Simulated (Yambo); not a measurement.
# CaS (Oldhamite) (Fm-3m) in Yambo: a series of runs

Runs on CaS (Oldhamite). Level: PBEsol. Tasks: optical spectrum.

All numbers are computed with Yambo 5.3.0; they aren't measurements. Logs are shortened: lines on timing, memory, paths and dates and some standing lists are left out, and cuts for length are marked.

### Step 1. The crystal as given

It takes space group Fm-3m (No. 225, cubic). Conventional cell: a = 5.686 Å, b = 5.686 Å, c = 5.686 Å, α = 90.00°, β = 90.00°, γ = 90.00°. Ca (site symmetry m-3m) is surrounded by 6 S at 2.84 Å. Around S (site symmetry m-3m) lie 6 Ca at 2.84 Å.

### Step 2. Optical spectrum, PBEsol

optics2.in

```
optics
chi
tddft
Chimod= "ALDA"
% BndsRnXd
 1 | 23 |
%
NGsBlkXd= 4 Ry
% LongDrXd
 0 | 0 | 1 |
%
% QpntsRXd
 1 | 1 |
%
% EnRngeXd
 0 | 15 | eV
%
% DmRngeXd
 0.1 | 0.1 | eV
%
ETStpsXd= 300
FxcGRLc= 4 Ry
VXCRLvcs= 4 Ry
```

scf.in

```
&CONTROL
  calculation = 'scf'
  prefix = 'pwscf'
  outdir = './tmp'
  pseudo_dir = './pseudo'
/
&SYSTEM
  ibrav = 0
  A = 4.02060916
  nat = 2
  ntyp = 2
  ecutwfc = 68
  nbnd = 14
  occupations = 'smearing'
  smearing = 'fd'
  degauss = 0.00367493
  force_symmorphic = .true.
/
&ELECTRONS
  conv_thr = 4d-10
  electron_maxstep = 120
  mixing_beta = 0.5
/
ATOMIC_SPECIES
Ca    40.0780 Ca.upf
S     32.0600 S.upf
CELL_PARAMETERS alat
   0.0000000000    0.7071067808    0.7071067808
   0.7071067808    0.0000000000    0.7071067808
   0.7071067808    0.7071067808    0.0000000000
ATOMIC_POSITIONS alat
Ca     0.0000000000    0.0000000000    0.0000000000
S      0.7071067808    0.7071067808    0.7071067808
K_POINTS automatic
16 16 16 0 0 0
```

nscf.in

```
&CONTROL
  calculation = 'nscf'
  prefix = 'pwscf'
  outdir = './tmp'
  pseudo_dir = './pseudo'
/
&SYSTEM
  ibrav = 0
  A = 4.02060916
  nat = 2
  ntyp = 2
  ecutwfc = 68
  nbnd = 33
  occupations = 'fixed'
  force_symmorphic = .true.
/
&ELECTRONS
  conv_thr = 1d-08
  diago_full_acc = .true.
  diago_thr_init = 1d-06
/
ATOMIC_SPECIES
Ca    40.0780 Ca.upf
S     32.0600 S.upf
CELL_PARAMETERS alat
   0.0000000000    0.7071067808    0.7071067808
   0.7071067808    0.0000000000    0.7071067808
   0.7071067808    0.7071067808    0.0000000000
ATOMIC_POSITIONS alat
Ca     0.0000000000    0.0000000000    0.0000000000
S      0.7071067808    0.7071067808    0.7071067808
K_POINTS automatic
16 16 16 0 0 0
```

Potentials or basis: PseudoDojo 0.4.1 SR PBEsol standard.

Run with:

```
$ OMP_NUM_THREADS=1 pw.x -in scf.in > scf.out
$ OMP_NUM_THREADS=1 pw.x -in nscf.in > nscf.out
$ cd tmp/pwscf.save; p2y; mv SAVE ../..; cd ../..
$ OMP_NUM_THREADS=1 yambo
$ OMP_NUM_THREADS=1 yambo -F optics2.in -J optics2 -C optics2_out
```

Yambo's report:

```text
[... sections 02.01 to 02.04 as in the set-up run ...]

  [02.05] Energies & Occupations
  ==============================

  [X] === General ===
  [X] Electronic Temperature                        :  0.000000  0.000000 [eV K]
  [X] Bosonic    Temperature                        :  0.000000  0.000000 [eV K]
  [X] Finite Temperature mode                       : no
  [X] El. density                                   :  0.34814E+24 [cm-3]
  [X] Fermi Level                                   :  6.005942 [eV]

  [X] === Gaps and Widths ===
  [X] Conduction Band Min                           :  2.230442 [eV]
  [X] Valence Band Max                              :  0.000000 [eV]
  [X] Filled Bands                                  :   8
  [X] Empty Bands                                   :    9   33
  [X] Direct Gap                                    :  3.054423 [eV]
  [X] Direct Gap localized at k                     :   73
  [X] Indirect Gap                                  :  2.230442 [eV]
  [X] Indirect Gap between kpts                     :    1   73
  [X] Last valence band width                       :  1.583693 [eV]
  [X] 1st conduction band width                     :  3.024448 [eV]

 [03] Transferred momenta grid and indexing
 ==========================================

 IBZ Q-points                                      :  145
 BZ  Q-points                                      :   4096

 K/Q-points units:
 rlu = crystal or reduced units; cc = cartesian coordinates; iku = interal k-units

 Q [  1]        [rlu]:  0.000000  0.000000  0.000000
 Q [  2]        [rlu]:  0.65939E-18  0.65939E-18  0.62500E-01
 Q [  3]        [rlu]:  0.13188E-17  0.13188E-17  0.12500
 Q [  4]        [rlu]:  0.79113E-17  0.79113E-17  0.18750
 Q [  5]        [rlu]: -0.13049E-16 -0.13049E-16  0.25000
 Q [  6]        [rlu]:  0.13253E-16  0.13253E-16  0.31250
[... 42 lines left out ...]
 Q [ 49]        [rlu]: -0.25948E-18  0.25000      0.25000
 Q [ 50]        [rlu]: -0.34634E-18  0.25000      0.31250

 Remaining 95 points informations can be written running with -fatlog

 [WARNING] [Xd] User bands 1-23 break level degeneracy

 [04] Dipoles
 ============

  [04.01] Setup: observables and procedures
  =========================================

  [WF-Oscillators/G space/Transverse up loader] Normalization (few states)  min/max  :  0.52669E-16   1.0000

  [WR./optics2//ndb.dipoles]------------------------------------------------------
   Brillouin Zone Q/K grids (IBZ/BZ)                :    145   4096    145   4096
   RL vectors                                       :   3839 [WF]
   Fragmentation                                    : yes
   Electronic Temperature                           :  0.000000 [K]
   Bosonic    Temperature                           :  0.000000 [K]
   DIP band range                                   :   1  23
   DIP band range limits                            :   8   9
   DIP e/h energy range                             : -1.000000 -1.000000 [eV]
   RL vectors in the sum                            :   3839
   [r,Vnl] included                                 : yes
   Bands ordered                                    : yes
   Direct v evaluation                              : no
   Approach used                                    : G-space v
   Dipoles computed                                 : R V P [G-space]
   Wavefunctions                                    : Perdew, Burke & Ernzerhof SOL(X)+Perdew, Burke & Ernzerhof SOL(C)

  [WARNING] [r,Vnl^pseudo] included in position and velocity dipoles.

  [WARNING] In case H contains other non local terms, these are neglected

 [05] Optics
 ===========

 [xc] Functional : Perdew, Burke & Ernzerhof SOL(X)+Perdew, Burke & Ernzerhof SOL(C)
 [xc] LIBXC used to calculate xc functional
  PP Number of Atomic Species                      :  2
  NLCC RL compoments                               :  23505
 [X-CG] R(p) Tot o/o(of R):    14752   491520      100
```

It took 4.5 min on 1 thread of Intel Xeon Platinum 8259CL at 2.50GHz (Skylake/Cascade Lake), shared host; peak memory 0.8 GiB.

Results:

| Quantity | Value |
| --- | --- |
| Band gap on the k mesh, mean-field level | 2.23 eV, indirect (least direct gap 3.05 eV) |
| Absorption peak | 6.12 eV |
| Electronic dielectric constant along the field | 5.12 |
| Electronic dielectric constant along the field, independent particles | 5.63 |

Dielectric function (along the field direction of the input):
```csv
energy (eV),real part,imaginary part
0.25,5.12,0.07
0.75,5.19,0.07
1.25,5.34,0.08
1.76,5.59,0.10
2.26,6.01,0.14
2.76,6.82,0.28
3.26,8.01,1.85
3.76,7.70,3.20
4.31,6.59,5.25
4.82,5.77,5.69
5.32,5.29,6.10
5.82,3.53,6.32
6.32,1.58,5.90
6.82,1.66,6.17
7.32,0.74,5.82
7.88,-1.23,5.34
8.38,-1.41,3.63
8.88,-1.45,3.11
9.38,-1.54,2.21
9.88,-0.76,1.42
10.38,-0.24,1.21
10.89,0.00,1.26
11.44,0.36,1.54
11.94,0.29,1.81
12.44,-0.30,1.63
12.94,-0.33,1.04
13.44,-0.14,0.94
13.95,0.11,0.80
14.45,0.16,0.85
15.00,0.10,0.64
```

Caveat: the LDA kernel is used on GGA states, which is inconsistent by a few percent; these spectra lack excitons. A k mesh can miss the band edges.

### Step 3. Optical spectrum, PBEsol

optics3.in

```
optics
chi
Chimod= "IP"
% BndsRnXd
 1 | 23 |
%
% LongDrXd
 1 | 1 | 1 |
%
% QpntsRXd
 1 | 1 |
%
% EnRngeXd
 0 | 30 | eV
%
% DmRngeXd
 0.05 | 0.05 | eV
%
ETStpsXd= 200
```

scf.in is that of step 2.

nscf.in is that of step 2.

Potentials or basis: PseudoDojo 0.4.1 SR PBEsol standard.

Run with:

```
$ OMP_NUM_THREADS=1 pw.x -in scf.in > scf.out
$ OMP_NUM_THREADS=1 pw.x -in nscf.in > nscf.out
$ cd tmp/pwscf.save; p2y; mv SAVE ../..; cd ../..
$ OMP_NUM_THREADS=1 yambo
$ OMP_NUM_THREADS=1 yambo -F optics3.in -J optics3 -C optics3_out
```

Yambo's report:

```text
[... sections 02.01 to 02.04 as in the set-up run ...]

  [02.05] Energies & Occupations
  ==============================

  [X] === General ===
  [X] Electronic Temperature                        :  0.000000  0.000000 [eV K]
  [X] Bosonic    Temperature                        :  0.000000  0.000000 [eV K]
  [X] Finite Temperature mode                       : no
  [X] El. density                                   :  0.34814E+24 [cm-3]
  [X] Fermi Level                                   :  6.005942 [eV]

  [X] === Gaps and Widths ===
  [X] Conduction Band Min                           :  2.230442 [eV]
  [X] Valence Band Max                              :  0.000000 [eV]
  [X] Filled Bands                                  :   8
  [X] Empty Bands                                   :    9   33
  [X] Direct Gap                                    :  3.054423 [eV]
  [X] Direct Gap localized at k                     :   73
  [X] Indirect Gap                                  :  2.230442 [eV]
  [X] Indirect Gap between kpts                     :    1   73
  [X] Last valence band width                       :  1.583693 [eV]
  [X] 1st conduction band width                     :  3.024448 [eV]

 [03] Transferred momenta grid and indexing
 ==========================================

 IBZ Q-points                                      :  145
 BZ  Q-points                                      :   4096

 K/Q-points units:
 rlu = crystal or reduced units; cc = cartesian coordinates; iku = interal k-units

 Q [  1]        [rlu]:  0.000000  0.000000  0.000000
 Q [  2]        [rlu]:  0.65939E-18  0.65939E-18  0.62500E-01
 Q [  3]        [rlu]:  0.13188E-17  0.13188E-17  0.12500
 Q [  4]        [rlu]:  0.79113E-17  0.79113E-17  0.18750
 Q [  5]        [rlu]: -0.13049E-16 -0.13049E-16  0.25000
 Q [  6]        [rlu]:  0.13253E-16  0.13253E-16  0.31250
[... 42 lines left out ...]
 Q [ 49]        [rlu]: -0.25948E-18  0.25000      0.25000
 Q [ 50]        [rlu]: -0.34634E-18  0.25000      0.31250

 Remaining 95 points informations can be written running with -fatlog

 [WARNING] [Xd] User bands 1-23 break level degeneracy

 [04] Dipoles
 ============

  [04.01] Setup: observables and procedures
  =========================================

  [WF-Oscillators/G space/Transverse up loader] Normalization (few states)  min/max  :  0.52669E-16   1.0000

  [WR./optics3//ndb.dipoles]------------------------------------------------------
   Brillouin Zone Q/K grids (IBZ/BZ)                :    145   4096    145   4096
   RL vectors                                       :   3839 [WF]
   Fragmentation                                    : yes
   Electronic Temperature                           :  0.000000 [K]
   Bosonic    Temperature                           :  0.000000 [K]
   DIP band range                                   :   1  23
   DIP band range limits                            :   8   9
   DIP e/h energy range                             : -1.000000 -1.000000 [eV]
   RL vectors in the sum                            :   3839
   [r,Vnl] included                                 : yes
   Bands ordered                                    : yes
   Direct v evaluation                              : no
   Approach used                                    : G-space v
   Dipoles computed                                 : R V P [G-space]
   Wavefunctions                                    : Perdew, Burke & Ernzerhof SOL(X)+Perdew, Burke & Ernzerhof SOL(C)

  [WARNING] [r,Vnl^pseudo] included in position and velocity dipoles.

  [WARNING] In case H contains other non local terms, these are neglected

 [05] Optics
 ===========

 [X-CG] R(p) Tot o/o(of R):    14752   491520      100
```

o-optics3.eel_q1_ip:

```text
# Electron Energy Loss @ Q(1):  0.577350269     0.577350269     0.577350269    [q->0 direction]
#
# [ X ] Hartree size                              :  1
# [GEN] GF Energies                               : Perdew, Burke & Ernzerhof SOL(X)+Perdew, Burke & Ernzerhof SOL(C)
# [GEN] Green`s Function                          : T-ordered
#
# [GEN] Gauge                                     : Length
# [GEN] [r,Vnl] included                          : yes
#
#    E[1] [eV]          Im(eel)            Re(eel)
#
        0.000000           0.001233          -0.177537
        0.150754           0.001235          -0.177428
        0.301508           0.001241          -0.177103
        0.452261           0.001251          -0.176558
        0.603015           0.001265          -0.175791
        0.753769           0.001283          -0.174797
[... 192 lines left out ...]
        29.84925           2.529854          -1.928231
        30.00000           1.712021          -1.732476
#
```

o-optics3.eps_q1_ip:

```text
# Absorption @ Q(1):  0.577350269     0.577350269     0.577350269    [q->0 direction]
#
# [ X ] Hartree size                              :  1
# [GEN] GF Energies                               : Perdew, Burke & Ernzerhof SOL(X)+Perdew, Burke & Ernzerhof SOL(C)
# [GEN] Green`s Function                          : T-ordered
#
# [GEN] Gauge                                     : Length
# [GEN] [r,Vnl] included                          : yes
#
#    E[1] [eV]          Im(eps)            Re(eps)
#
        0.000000           0.039122           5.632369
        0.150754           0.039232           5.635805
        0.301508           0.039563           5.646160
        0.452261           0.040124           5.663572
        0.603015           0.040930           5.688278
        0.753769           0.042004           5.720625
[... 192 lines left out ...]
        29.84925           0.250029           0.190570
        30.00000           0.288584           0.292032
#
```

Wall time 3.7 min (1 thread of Intel Xeon Platinum 8259CL at 2.50GHz (Skylake/Cascade Lake), shared host); peak memory 0.32 GiB.

What came out:

- Band gap on the k mesh, mean-field level: 2.23 eV, indirect (least direct gap 3.05 eV)
- Absorption peak: 6.18 eV
- Electronic dielectric constant along the field: 5.63

Dielectric function (along the field direction of the input):
```tsv
energy (eV)	real part	imaginary part
0.30	5.65	0.04
1.21	5.87	0.05
2.26	6.69	0.09
3.32	9.28	2.49
4.37	6.19	5.89
5.43	5.01	7.86
6.48	3.35	6.84
7.39	1.69	6.70
8.44	-1.39	4.09
9.50	-1.91	1.86
10.55	0.07	1.63
11.61	-0.37	2.03
12.66	-0.96	1.28
13.57	-0.18	0.97
14.62	-0.39	0.72
15.68	-0.01	0.54
16.73	0.29	0.56
17.79	0.34	0.22
18.84	0.44	0.16
19.90	0.69	0.11
```

Energy-loss function:
| energy (eV) | loss |
| --- | --- |
| 0.0 | 0.001 |
| 1.4 | 0.001 |
| 2.6 | 0.002 |
| 3.9 | 0.045 |
| 5.3 | 0.084 |
| 6.5 | 0.118 |
| 7.8 | 0.154 |
| 9.2 | 0.230 |
| 10.4 | 0.693 |
| 11.8 | 0.412 |
| 13.1 | 0.949 |
| 14.3 | 0.904 |
| 15.7 | 1.861 |
| 16.9 | 1.443 |
| 18.2 | 0.715 |
| 19.6 | 0.269 |
| 20.8 | 0.107 |
| 22.2 | 0.024 |
| 23.5 | 0.118 |
| 24.7 | 0.210 |
| 26.1 | 0.276 |
| 27.4 | 0.606 |
| 28.6 | 2.924 |
| 30.0 | 1.712 |

Caveat: independent-particle spectra lack excitons.

(Continued in part 2 of 2.)
